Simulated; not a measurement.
# Rb2PtC2: one candidate structure

Where does Rb2PtC2 go from the start given, structure reported for this formula (P-3m1, No. 164)?

Method: DFT PBE, scalar-relativistic, plane waves, PAW.

### Step 1. The system as given

The structure is trigonal, space group P-3m1 (No. 164). Conventional cell: a = 5.369 Å, b = 5.369 Å, c = 5.224 Å, α = 90.00°, β = 90.00°, γ = 120.00°. Rb (site symmetry 3m) is surrounded by 6 C at 3.15 to 3.59 Å and 3 Pt at 3.42 Å. Around Pt (site symmetry -3m) lie 2 C at 1.98 Å. C (site symmetry 3m) has 1 C at 1.26 Å and 1 Pt at 1.98 Å in its first shell of neighbours.

As a file:

```cif
data_structure
_symmetry_space_group_name_H-M 'P-3m1'
_symmetry_Int_Tables_number 164
_cell_length_a 5.3688
_cell_length_b 5.3688
_cell_length_c 5.2245
_cell_angle_alpha 90.000
_cell_angle_beta 90.000
_cell_angle_gamma 120.000
_cell_volume 130.42
loop_
_atom_site_label
_atom_site_type_symbol
_atom_site_symmetry_multiplicity
_atom_site_Wyckoff_symbol
_atom_site_fract_x
_atom_site_fract_y
_atom_site_fract_z
_atom_site_occupancy
Rb1 Rb 2 d 0.33333 0.66667 0.27580 1
Pt1 Pt 1 a 0.00000 0.00000 0.00000 1
C1 C 2 c 0.00000 0.00000 0.37940 1
```

### Step 2. A first look at the start

Input file input.yaml:

```yaml
crystal:
  lattice:
    - [5.3688012177, 0.0, 0.0]
    - [-2.6844006089, 4.6495182424, 0.0]
    - [0.0, 0.0, 5.2245]
  atoms:
    - { symbol: Rb, position: [0.3333333333, 0.6666666667, 0.2758] }
    - { symbol: Rb, position: [0.6666666667, 0.3333333333, 0.7242] }
    - { symbol: Pt, position: [0.0, 0.0, 0.0] }
    - { symbol: C, position: [0.0, 0.0, 0.3794] }
    - { symbol: C, position: [0.0, 0.0, 0.6206] }
basis:
  ecutwfc: 420
kpoints:
  mp_grid: { grid: [6, 6, 4] }
hamiltonian:
  xc: pbe
scf:
  occupations: { method: gaussian, width: 0.1 }
  lower_state_search: "off"
output:
  forces: true
  stress: true
  eigenvalues: true
```

Launch:

```
$ dft run input.yaml --threads 1 --pin off --max-ram 2560MiB --backend cpu --events-out ev --progress --plain --runs-dir out
```

Log, shortened:

```text
Warning: RAYON_NUM_THREADS=1 ignored (pool sized by the plan → 1); use --threads N
[...]
Pseudopotentials: kind: paw
Pseudopotential: Rb, paw, valence charge 9, recommended cutoff 420 eV (normal), Rb.paw
Pseudopotential: Pt, paw, valence charge 18, recommended cutoff 420 eV (normal), Pt.paw
Pseudopotential: C, paw, valence charge 4, recommended cutoff 420 eV (normal), C.paw
Functional definition: PBE
[...]
Crystal: 5 atoms, lattice volume = 130.416 Å³
Basis set: ecut = 420 eV, 2567 PW (Γ), exchange–correlation on 72×72×72 points (8 copies of the dense FFT grid, shifted against one another)
Bands: 27, of which v1, the nominal top of the filled ones, is band 22 counted from 1 (21 counted from 0)
Symmetry: 12 space group operations
Space group: P-3m1 (ITA 164), of the structure as read, at distance tolerance 5.1e-5 Å
k-points: 24 of 144
[...]
SCF iter   1: F=—  HF=-19559.912263 eV  |F-HF|=—  |Δ(HF+E_count)|=         —  Δρ=1.25e-3  dr2=1.47e-3  ethr=1.77e-3  ⟨swp⟩=6.4  Hψ=3017  notcnv=0
[...]
SCF iter   7: F=-19559.915946 eV  HF=-19559.915946 eV  |F-HF|=2.96e-8  |Δ(HF+E_count)|=   2.24e-7  Δρ=3.31e-6  dr2=1.56e-8  ethr=2.27e-10  ⟨swp⟩=7.0  Hψ=2882  notcnv=0
[...]
SCF converged after 7 iterations
Free energy (F): -19559.915946 eV
[...]
E sigma→0 (E₀):  -19559.915946 eV
Fermi energy:    6.798566 eV
[...]
--- Forces (eV/Å), atoms counted from 1 ---
  atom   1  Rb     0.00000000     0.00000000     0.00822454
  atom   2  Rb     0.00000000    -0.00000000    -0.00822454
  atom   3  Pt     0.00000000     0.00000000     0.00000000
  atom   4  C      0.00000000     0.00000000    -0.73801485
  atom   5  C      0.00000000    -0.00000000     0.73801485
[...]
--- Stress (GPa, compression-positive) ---
        1.007107      -0.000000       0.000000
       -0.000000       1.007107       0.000000
       -0.000000       0.000000       2.372231
  P = ⅓ Tr σ = 1.4621 GPa (14.621 kbar)
--- Band table (eV; the first three rows and the last of 24) ---
  k-point 0: bands = ["-90.8178", "-45.4668", "-44.8752", "-44.8752", "-20.9175", "-20.8384", "-7.4189", "-5.2516", "-5.1234", "-5.1234", "-4.8904", "-4.8750", "-4.8750", "-0.0688", "0.9635", "3.3695", "3.3695", "3.7848", "3.7848", "4.0003", "4.8354", "4.8354", "9.6231", "9.6962", [...]
[...]
```

Wall time 4.8 s (1 thread of Arm Neoverse V2, shared host); peak memory 0.38 GiB.

From the probe: pressure 1.5 GPa, largest force 0.74 eV/Å, gap on this mesh 1.17 eV. With stress or forces this large, a rough relaxation on a coarse mesh goes ahead of the careful one.

### Step 3. Rough relaxation on the coarse mesh

input.yaml, as its differences from that of step 2:

```diff
@@ -24 +24,6 @@
   eigenvalues: true
+relax:
+  adjacent_minimum: "off"
+  f_tol: 0.04
+  max_steps: 70
+  cell: { stress_tol: 0.4 }
```

Launch:

```
$ dft run input.yaml --threads 1 --pin off --max-ram 2560MiB --backend cpu --events-out ev --progress --plain --runs-dir out
```

Log:

```text
Warning: RAYON_NUM_THREADS=1 ignored (pool sized by the plan → 1); use --threads N
Engine: dft, aarch64-unknown-linux-gnu
[... 5 set-up lines as earlier in the session ...]
  parameter kappa = 0.804
  parameter beta = 0.06672455060314922
  exchange = pbe_x(kappa = kappa, mu = beta*pi^2/3)
  correlation = pbe_c(beta = beta)
Crystal: 5 atoms, lattice volume = 130.416 Å³
Basis set: ecut = 420 eV, 2567 PW (Γ), exchange–correlation on 72×72×72 points (8 copies of the dense FFT grid, shifted against one another)
Bands: 27, of which v1, the nominal top of the filled ones, is band 22 counted from 1 (21 counted from 0)
[... 2 set-up lines as earlier in the session ...]
k-points: 24 of 144
Non-local potential: Rb, projectors of the file, l = 0: 3, l = 1: 2, l = 2: 2
Non-local potential: Pt, projectors of the file, l = 0: 3, l = 1: 2, l = 2: 2, l = 3: 1
Non-local potential: C, projectors of the file, l = 0: 2, l = 1: 2, l = 2: 1
PAW form: soft (Blöchl's): semilocal exchange-correlation on the pseudo side does not see the compensation charge
PAW one-centre angular grid: Rb, 110 points (default); XC on 64 Gauss nodes
PAW one-centre angular grid: Pt, 590 points (default); XC on 64 Gauss nodes
PAW one-centre angular grid: C, 110 points (default); XC on 64 Gauss nodes
Initial density: superposition of atomic densities (neutral atoms: chi_scale 0, normalization atom), corrected by the library's trained network
Initial wavefunctions: pseudopotential atomic-orbital guess
Functional: x = pbe(κ = 0.804, μ = 0.2195149727645171), c = pbe(β = 0.06672455060314922)
SCF iter   1: F=—  HF=-19559.912321 eV  |F-HF|=—  |Δ(HF+E_count)|=         —  Δρ=1.25e-3  dr2=1.47e-3  ethr=1.77e-3  ⟨swp⟩=6.3  Hψ=3017  notcnv=0
preconditioner: auto → Resta (q_TF=auto, 2.276 Å⁻¹)  ε∞=4.1  [insulator: Δε(μ)=1.154 eV  Ē_g=10.377 eV  σ=0.100 eV  W_gap=1.00  n_scr=20 (ndim 8)  ℏωp=18.4 eV  f_vac=0.118  D(μ)=0.00/eV (n_scr^D=0)  ε∞_Penn≈4.1]
SCF iter   2: F=—  HF=-19559.915206 eV  |F-HF|=—  |Δ(HF+E_count)|=   2.88e-3  Δρ=6.28e-4  dr2=2.83e-4  ethr=3.34e-6  ⟨swp⟩=2.9  Hψ=1564  notcnv=0
SCF iter   3: F=—  HF=-19559.915944 eV  |F-HF|=—  |Δ(HF+E_count)|=   7.39e-4  Δρ=1.74e-4  dr2=5.50e-5  ethr=6.43e-7  ⟨swp⟩=2.0  Hψ=1008  notcnv=0
SCF iter   4: F=—  HF=-19559.915937 eV  |F-HF|=—  |Δ(HF+E_count)|=   7.18e-6  Δρ=7.16e-5  dr2=8.30e-6  ethr=1.25e-7  ⟨swp⟩=2.0  Hψ=959  notcnv=0
SCF iter   5: F=—  HF=-19559.915944 eV  |F-HF|=—  |Δ(HF+E_count)|=   6.25e-6  Δρ=2.71e-5  dr2=1.04e-6  ethr=1.89e-8  ⟨swp⟩=2.0  Hψ=840  notcnv=0
SCF iter   6: F=—  HF=-19559.915946 eV  |F-HF|=—  |Δ(HF+E_count)|=   2.32e-6  Δρ=8.54e-6  dr2=1.07e-7  ethr=2.37e-9  ⟨swp⟩=2.0  Hψ=1008  notcnv=0
SCF iter   7: F=-19559.915946 eV  HF=-19559.915946 eV  |F-HF|=2.86e-8  |Δ(HF+E_count)|=   2.07e-7  Δρ=3.07e-6  dr2=1.37e-8  ethr=2.27e-10  ⟨swp⟩=9.4  Hψ=3202  notcnv=0
SCF 1 converged in 7 iterations: F = -19559.915946 eV  dr2 = 1.37e-8
relax step   1: F+E_penalty+E_count = -19559.91594606 eV  Δ(F+E_penalty+E_count) = +0.000e0 eV  max|allowed force component| = 7.380e-1 eV/Å  Δτ_max = 0.0000 Å  P = +1.462 GPa  Ω = 130.416 Å³  (7 SCF iters, dr2 threshold 1.00e-7 eV, accepted)
Crystal: 5 atoms, lattice volume = 134.578 Å³
Basis set: ecut = 420 eV, 2651 PW (Γ), exchange–correlation on 72×72×72 points (8 copies of the dense FFT grid, shifted against one another)
Initial density: handed on by an earlier stage of this run
Initial wavefunctions: those handed on with the density
iter 1 solved again at ethr=7.31e-5 eV; its pass at ethr=3.10e-3 eV (dr2=3.22e-2 eV) is discarded
SCF iter   1: F=—  HF=-19559.941018 eV  |F-HF|=—  |Δ(HF+E_count)|=         —  Δρ=3.83e-3  dr2=3.36e-2  ethr=7.31e-5  ⟨swp⟩=1.1  Hψ=3494  notcnv=0
preconditioner: auto → Resta (q_TF=auto, 2.264 Å⁻¹)  ε∞=4.1  [insulator: Δε(μ)=1.141 eV  Ē_g=10.318 eV  σ=0.100 eV  W_gap=1.00  n_scr=20 (ndim 8)  ℏωp=18.1 eV  f_vac=0.129  D(μ)=0.00/eV (n_scr^D=0)  ε∞_Penn≈4.1]
SCF iter   2: F=—  HF=-19559.933762 eV  |F-HF|=—  |Δ(HF+E_count)|=   7.26e-3  Δρ=1.49e-3  dr2=2.94e-3  ethr=7.31e-5  ⟨swp⟩=2.0  Hψ=864  notcnv=0
SCF iter   3: F=—  HF=-19559.933249 eV  |F-HF|=—  |Δ(HF+E_count)|=   5.12e-4  Δρ=4.97e-4  dr2=2.71e-4  ethr=6.68e-6  ⟨swp⟩=2.0  Hψ=864  notcnv=0
SCF iter   4: F=—  HF=-19559.933187 eV  |F-HF|=—  |Δ(HF+E_count)|=   6.26e-5  Δρ=1.85e-4  dr2=3.94e-5  ethr=6.16e-7  ⟨swp⟩=2.0  Hψ=1018  notcnv=0
SCF iter   5: F=—  HF=-19559.933212 eV  |F-HF|=—  |Δ(HF+E_count)|=   2.57e-5  Δρ=3.45e-5  dr2=3.51e-6  ethr=8.96e-8  ⟨swp⟩=2.0  Hψ=1005  notcnv=0
SCF iter   6: F=-19559.933221 eV  HF=-19559.933220 eV  |F-HF|=4.63e-7  |Δ(HF+E_count)|=   7.79e-6  Δρ=9.53e-6  dr2=2.75e-7  ethr=1.14e-9  ⟨swp⟩=8.8  Hψ=3523  notcnv=0
SCF 2 converged in 6 iterations: F = -19559.933221 eV  dr2 = 2.75e-7
relax step   2: F+E_penalty+E_count = -19559.93322073 eV  Δ(F+E_penalty+E_count) = -1.727e-2 eV  max|allowed force component| = 2.226e-1 eV/Å  Δτ_max = 0.0043 Å  P = +0.193 GPa  Ω = 134.578 Å³  energy of the carried Pulay correction = -2.308e-3 eV  (6 SCF iters, dr2 threshold 5.00e-7 eV, accepted)
Crystal: 5 atoms, lattice volume = 135.476 Å³
iter 1 solved again at ethr=6.03e-6 eV; its pass at ethr=3.10e-3 eV (dr2=2.65e-3 eV) is discarded
SCF iter   1: F=—  HF=-19559.934507 eV  |F-HF|=—  |Δ(HF+E_count)|=         —  Δρ=1.03e-3  dr2=2.79e-3  ethr=6.03e-6  ⟨swp⟩=2.2  Hψ=3386  notcnv=0
preconditioner: auto → Resta (q_TF=auto, 2.262 Å⁻¹)  ε∞=4.1  [insulator: Δε(μ)=1.098 eV  Ē_g=10.301 eV  σ=0.100 eV  W_gap=1.00  n_scr=20 (ndim 8)  ℏωp=18.0 eV  f_vac=0.131  D(μ)=0.00/eV (n_scr^D=0)  ε∞_Penn≈4.1]
SCF iter   2: F=—  HF=-19559.933888 eV  |F-HF|=—  |Δ(HF+E_count)|=   6.19e-4  Δρ=4.22e-4  dr2=2.82e-4  ethr=6.03e-6  ⟨swp⟩=2.0  Hψ=864  notcnv=0
SCF iter   3: F=—  HF=-19559.933759 eV  |F-HF|=—  |Δ(HF+E_count)|=   1.29e-4  Δρ=1.55e-4  dr2=6.38e-5  ethr=6.41e-7  ⟨swp⟩=2.0  Hψ=1152  notcnv=0
SCF iter   4: F=—  HF=-19559.933745 eV  |F-HF|=—  |Δ(HF+E_count)|=   1.43e-5  Δρ=5.57e-5  dr2=7.81e-6  ethr=1.45e-7  ⟨swp⟩=2.1  Hψ=952  notcnv=0
SCF iter   5: F=—  HF=-19559.933744 eV  |F-HF|=—  |Δ(HF+E_count)|=   8.50e-7  Δρ=1.34e-5  dr2=5.36e-7  ethr=1.78e-8  ⟨swp⟩=2.0  Hψ=963  notcnv=0
SCF iter   6: F=-19559.933744 eV  HF=-19559.933744 eV  |F-HF|=5.35e-8  |Δ(HF+E_count)|=   3.54e-7  Δρ=3.36e-6  dr2=3.46e-8  ethr=1.14e-9  ⟨swp⟩=7.0  Hψ=2993  notcnv=0
SCF 3 converged in 6 iterations: F = -19559.933744 eV  dr2 = 3.46e-8
relax step   3: F+E_penalty+E_count = -19559.93374424 eV  Δ(F+E_penalty+E_count) = -5.235e-4 eV  max|allowed force component| = 1.699e-2 eV/Å  Δτ_max = 0.0119 Å  P = +0.001 GPa  Ω = 135.476 Å³  energy of the carried Pulay correction = -2.796e-3 eV  (6 SCF iters, dr2 threshold 5.00e-7 eV, accepted)
Basis set: ecut = 420 eV, 2651 PW (Γ), exchange–correlation on 80×80×72 points (8 copies of the dense FFT grid, shifted against one another)
Initial wavefunctions: pseudopotential atomic-orbital guess (no wavefunctions were taken with the density)
iter 1 solved again at ethr=1.62e-7 eV; its pass at ethr=3.10e-3 eV (dr2=7.14e-5 eV) is discarded
SCF iter   1: F=—  HF=-19559.936922 eV  |F-HF|=—  |Δ(HF+E_count)|=         —  Δρ=1.04e-4  dr2=2.42e-6  ethr=1.62e-7  ⟨swp⟩=4.2  Hψ=5056  notcnv=0
preconditioner: auto → Resta (q_TF=auto, 2.262 Å⁻¹)  ε∞=4.1  [insulator: Δε(μ)=1.098 eV  Ē_g=10.300 eV  σ=0.100 eV  W_gap=1.00  n_scr=20 (ndim 8)  ℏωp=18.0 eV  f_vac=0.130  D(μ)=0.00/eV (n_scr^D=0)  ε∞_Penn≈4.1]
SCF iter   2: F=—  HF=-19559.936976 eV  |F-HF|=—  |Δ(HF+E_count)|=   5.36e-5  Δρ=5.34e-5  dr2=5.09e-7  ethr=5.50e-9  ⟨swp⟩=2.0  Hψ=1020  notcnv=0
SCF iter   3: F=—  HF=-19559.937002 eV  |F-HF|=—  |Δ(HF+E_count)|=   2.67e-5  Δρ=1.32e-5  dr2=1.23e-7  ethr=1.16e-9  ⟨swp⟩=2.0  Hψ=1032  notcnv=0
SCF iter   4: F=—  HF=-19559.937003 eV  |F-HF|=—  |Δ(HF+E_count)|=   9.55e-7  Δρ=3.26e-6  dr2=9.30e-9  ethr=2.80e-10  ⟨swp⟩=2.0  Hψ=1032  notcnv=0
SCF iter   5: F=-19559.937003 eV  HF=-19559.937003 eV  |F-HF|=3.08e-9  |Δ(HF+E_count)|=   2.16e-8  Δρ=7.29e-7  dr2=1.19e-9  ethr=7.27e-12  ⟨swp⟩=6.2  Hψ=2868  notcnv=0
SCF 4 converged in 5 iterations: F = -19559.937003 eV  dr2 = 1.19e-9
relax step   4: F+E_penalty+E_count = -19559.93700331 eV  Δ(F+E_penalty+E_count) = -3.259e-3 eV  max|allowed force component| = 1.503e-2 eV/Å  Δτ_max = 0.0000 Å  P = +0.030 GPa  Ω = 135.476 Å³  stress off target by 5.09e-2 GPa  SCF on the basis re-selected at this cell (its energy is not comparable with the rows above)  (5 SCF iters)
basis re-selected at this cell: Δ(F+E_penalty+E_count) = -3.259e-3 eV, ΔP = +0.029 GPa vs the last step (what re-selecting the basis moved, of the pressure what is left beyond the Pulay correction that the steps carried, after the strain that the cell walked since its last selection, with what the two solves' SCF thresholds leave and, on support functions, any second-order correction that the steps lacked; it is no measure of the basis error at this ecutwfc). The dense FFT grid was sized anew with the basis: this SCF ran on 40×40×36 points, the steps before it on 36×36×36, so part of this shift can come from that change (see relax.cell in the input reference). This SCF's stress stands 5.09e-2 GPa from its target on what of the cell is left free (relax.cell.stress_tol is 4.00e-1 GPa) and its largest allowed force component is 1.50e-2 eV/Å (relax.f_tol is 4.00e-2 eV/Å): within both
SCF converged after 5 iterations
Free energy (F): -19559.937003 eV
Harris-Foulkes:  -19559.937003 eV  (|F-HF|=3.08e-9)
Internal energy: -19559.937003 eV  (E = F + TS)
E sigma→0 (E₀):  -19559.937003 eV
Fermi energy:    6.477411 eV
--- Per-component energies (eV) ---
  E_band       = -563.192416
  E_kinetic    = 1199.541258
  E_local      = -4679.511200  (includes V_loc(G=0)·N_el)
  E_nonlocal   = 601.132774
  E_hartree    = 1693.493532
  E_xc         = -618.705215
  E_vxc        = -694.858560  (∫ρ·V_xc dr)
  E_paw        = -14888.339583  (= ΣΔE_a)
  E_vpaw       = -376.484659  (= ΣTr[D̂ρ^β])
  E_aug_tail   = 0.000226  (compensation charges beyond the density's cutoff)
  E_ewald      = -2867.548796
  E_smearing   = -0.000000  (= −TS)
  E_closure    = 0.000000  (closes the sum)
  Σ components = -19559.937003   (vs F -19559.937003, Δ=0.00e0)
--- Forces (eV/Å), atoms counted from 1 ---
  atom   1  Rb    -0.00000000     0.00000000     0.00075332
  atom   2  Rb     0.00000000     0.00000000    -0.00075332
  atom   3  Pt     0.00000000    -0.00000000     0.00000000
  atom   4  C     -0.00000000     0.00000000    -0.01502706
  atom   5  C      0.00000000    -0.00000000     0.01502706
  max |Σ_I F_I| component: 4.63e-18 eV/Å
--- Stress (GPa, compression-positive) ---
        0.050863       0.000000      -0.000000
        0.000000       0.050863       0.000000
       -0.000000       0.000000      -0.010373
  P = ⅓ Tr σ = 0.0305 GPa (0.305 kbar)
--- Band table (eV; the first three rows and the last of 24) ---
  k-point 0: bands = ["-91.1255", "-45.7718", "-45.1792", "-45.1792", "-21.3249", "-21.2575", "-7.6334", "-5.6371", "-5.5119", "-5.5119", "-5.3170", "-5.2849", "-5.2849", "-0.3277", "0.6424", "3.1215", "3.1215", "3.5036", "3.5036", "3.7022", "4.5426", "4.5426", "9.1105", "9.3225", "10.4883", "10.4883", "10.9431"]
  k-point 1: bands = ["-91.1255", "-45.7719", "-45.1792", "-45.1792", "-21.3168", "-21.2649", "-7.5392", "-5.6072", "-5.4812", "-5.4812", "-5.3813", "-5.3138", "-5.3138", "-1.6077", "2.2411", "2.3517", "2.3517", "3.8223", "4.5310", "4.5310", "4.7601", "4.7601", "8.9617", "8.9617", "9.0749", "10.0350", "11.3806"]
  k-point 2: bands = ["-91.1255", "-45.7719", "-45.1792", "-45.1792", "-21.3050", "-21.2760", "-7.4366", "-5.5200", "-5.5010", "-5.4301", "-5.4301", "-5.3631", "-5.3631", "-2.2719", "2.0298", "2.0298", "3.3092", "3.9269", "4.5297", "4.5297", "5.9198", "5.9198", "7.7257", "7.7257", "9.1754", "10.6965", "11.3995"]
  k-point 23: bands = ["-91.1255", "-45.7719", "-45.1792", "-45.1792", "-21.2890", "-21.2890", "-7.5116", "-5.6868", "-5.6868", "-5.4136", "-5.3237", "-5.2589", "-5.2589", "-2.1518", "2.0459", "2.0459", "3.4620", "4.3131", "4.5340", "4.5340", "5.8759", "5.8759", "7.4828", "7.4828", "10.2469", "10.2469", "10.9891"]
--- Relaxed structure (3 steps of the walk, 3 accepted, 1 SCFs on fresh bases) ---
  F+E_penalty+E_count = -19559.93700331 eV   max|allowed force component| = 1.503e-2 eV/Å   (the final SCF, on the basis selected at the relaxed cell)
  cell:  # Å, volume = 135.4758 Å³
    - [5.459936545798625, 2.9357475917352326e-11, -1.0194778858958942e-33]
    - [-2.7299682729247365, 4.728443751697988, -1.256048552592912e-33]
    - [-9.92076629182016e-34, -1.984153258364032e-33, 5.247542709424969]
  atoms:
    - { symbol: Rb, position: [0.3333333333333333, 0.6666666666666669, 0.27434088020820524] }
    - { symbol: Rb, position: [0.6666666666666667, 0.33333333333333337, 0.725659119791795] }
    - { symbol: Pt, position: [1.6582137143487354e-36, 6.9036899594886e-36, 1.4111541339652468e-19] }
    - { symbol: C, position: [5.923708658144368e-35, 9.665165943261675e-35, 0.3787135084887011] }
    - { symbol: C, position: [-1.1168674937399636e-34, -8.974796947279224e-35, 0.6212864915112991] }
```

Wall time 22 s (1 thread of Arm Neoverse V2, shared host); peak memory 0.41 GiB.

The steps of the relaxation:

```csv
step,E - E(step 1) (eV/cell),largest force component (eV/Å),pressure (GPa),volume (Å³)
1,0.0000,0.7380,1.46,130.42
2,-0.0173,0.2226,0.19,134.58
3,-0.0178,0.0170,0.00,135.48
4,-0.0211,0.0150,0.03,135.48
```

Step 1 is the start. Step 4 repeats the geometry before it on a plane-wave basis chosen anew for that cell, so its energy need not be comparable with the rows above.

|  | before | after | change |
| --- | --- | --- | --- |
| a (Å) | 5.369 | 5.460 | +1.7 % |
| b (Å) | 5.369 | 5.460 | +1.7 % |
| c (Å) | 5.224 | 5.248 | +0.4 % |
| volume (Å³/atom) | 26.08 | 27.10 | +3.9 % |
| shortest distance (Å) | 1.260 | 1.273 | +1.0 % |
| space group (0.01 Å) | P-3m1 | P-3m1 | same |

Forces and stress were held to the start's 12 operations: a distortion of lower symmetry was not tested.

### Step 4. Relaxing cell and atoms

Input file input.yaml:

```yaml
crystal:
  lattice:
    - [5.4599365458, 0.0, 0.0]
    - [-2.7299682729, 4.7284437517, 0.0]
    - [0.0, 0.0, 5.2475427094]
  atoms:
    - { symbol: Rb, position: [0.3333333333, 0.6666666667, 0.2743408802] }
    - { symbol: Rb, position: [0.6666666667, 0.3333333333, 0.7256591198] }
    - { symbol: Pt, position: [0.0, 0.0, 0.0] }
    - { symbol: C, position: [0.0, 0.0, 0.3787135085] }
    - { symbol: C, position: [0.0, 0.0, 0.6212864915] }
basis:
  ecutwfc: 420
kpoints:
  mp_grid: { grid: [6, 6, 6] }
hamiltonian:
  xc: pbe
scf:
  occupations: { method: gaussian, width: 0.02 }
output:
  forces: true
  stress: true
  eigenvalues: true
relax:
  adjacent_minimum: "off"
  f_tol: 0.01
  max_steps: 80
  cell: { stress_tol: 0.05 }
```

Launch:

```
$ dft run input.yaml --threads 1 --pin off --max-ram 2560MiB --backend cpu --events-out ev --progress --plain --runs-dir out
```

Log, shortened:

```text
Warning: RAYON_NUM_THREADS=1 ignored (pool sized by the plan → 1); use --threads N
[...]
[... 5 set-up lines as earlier in the session ...]
[...]
Crystal: 5 atoms, lattice volume = 135.476 Å³
Basis set: ecut = 420 eV, 2651 PW (Γ), exchange–correlation on 80×80×72 points (8 copies of the dense FFT grid, shifted against one another)
Bands: 27, of which v1, the nominal top of the filled ones, is band 22 counted from 1 (21 counted from 0)
[... 2 set-up lines as earlier in the session ...]
k-points: 34 of 216
[...]
       -0.000000      -0.000000      -0.024802
  P = ⅓ Tr σ = -0.0075 GPa (-0.075 kbar)
--- Band table (eV; the first three rows and the last of 34) ---
[... band rows left out ...]
[...]
--- Relaxed structure (3 steps of the walk, 3 accepted, 1 SCFs on fresh bases) ---
  F+E_penalty+E_count = -19559.96371771 eV   max|allowed force component| = 7.950e-3 eV/Å   (the final SCF, on the basis selected at the relaxed cell)
  cell:  # Å, volume = 135.8284 Å³
    - [5.472545888576296, 0.0, 0.0]
    - [-2.736272944288148, 4.739363762883157, 2.364159906276128e-33]
    - [0.0, 2.6237025819661296e-33, 5.236981612872902]
  atoms:
    - { symbol: Rb, position: [0.3333333333333333, 0.6666666666666667, 0.2749829760964953] }
    - { symbol: Rb, position: [0.6666666666666667, 0.33333333333333337, 0.7250170239035046] }
    - { symbol: Pt, position: [5.182290073147044e-36, 1.154037521780248e-35, -8.264456203802646e-21] }
    - { symbol: C, position: [-1.4463859502719472e-34, -1.9550753310159514e-34, 0.3782527458163775] }
    - { symbol: C, position: [1.0774400214992058e-34, 2.151940555319641e-34, 0.6217472541836225] }
```

It took 30 s on 1 thread of Arm Neoverse V2, shared host; peak memory 0.43 GiB.

Relaxation path:

| step | E - E(step 1) (eV/cell) | largest force component (eV/Å) | pressure (GPa) | volume (Å³) |
| --- | --- | --- | --- | --- |
| 1 | 0.0000 | 0.2026 | -0.06 | 135.48 |
| 2 | -0.0008 | 0.0791 | 0.01 | 135.66 |
| 3 | -0.0008 | 0.0080 | -0.01 | 135.83 |
| 4 | -0.0010 | 0.0080 | -0.01 | 135.83 |

Step 1 is the start. Step 4 repeats the geometry before it on a plane-wave basis chosen anew for that cell, so its energy need not be comparable with the rows above.

|  | before | after | change |
| --- | --- | --- | --- |
| a (Å) | 5.460 | 5.473 | +0.2 % |
| b (Å) | 5.460 | 5.473 | +0.2 % |
| c (Å) | 5.248 | 5.237 | -0.2 % |
| volume (Å³/atom) | 27.10 | 27.17 | +0.3 % |
| shortest distance (Å) | 1.273 | 1.275 | +0.2 % |
| space group (0.01 Å) | P-3m1 | P-3m1 | same |

The run keeps the 12 symmetry operations of the start, so it could not have lowered the symmetry.

[end of part 1 of 2]
